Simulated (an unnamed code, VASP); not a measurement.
## One calculation of ZrB2, two programs

```
CELL_PARAMETERS angstrom
3.16752 0.00000 0.00000
-1.58376 2.74316 0.00000
0.00000 0.00000 3.55239
ATOMIC_POSITIONS crystal
Zr 0.00000 0.00000 0.00000
B 0.33333 0.66667 0.50000
B 0.66667 0.33333 0.50000
```

Alike in both runs: task single point; functional r2SCAN; k mesh 6 × 6 × 6; occupations gaussian, width 0.1 eV; no spin polarisation.

|  | VASP | unnamed code |
| --- | --- | --- |
| version | VASP 6.6.1 | unnamed code |
| potentials or method | VASP PAW PBE potentials, release 64 (Zr_sv, B) | scalar-relativistic, plane waves, PAW |
| plane-wave cutoff (eV) | 520 | 500 |
| valence electrons in the cell | 18 | 18 |

The unnamed code gave:

```
gap on the k mesh at the Fermi level (eV)       : none
pressure (GPa)                                  : 0.1
largest component of the traceless stress (GPa) : 1.10
```

Question: What did VASP give for the same quantities?

Answer: gap on the k mesh at the Fermi level (eV): none; pressure (GPa): 0.2; largest component of the traceless stress (GPa): 1.09.

A gap of «none» marks a metal or a gap that the smearing closes.

Caveats: the k mesh is coarse (spacing up to 0.38 Å⁻¹), so the values aren't converged; the PAW data sets were made with another functional, which shifts forces and pressure a little (VASP).
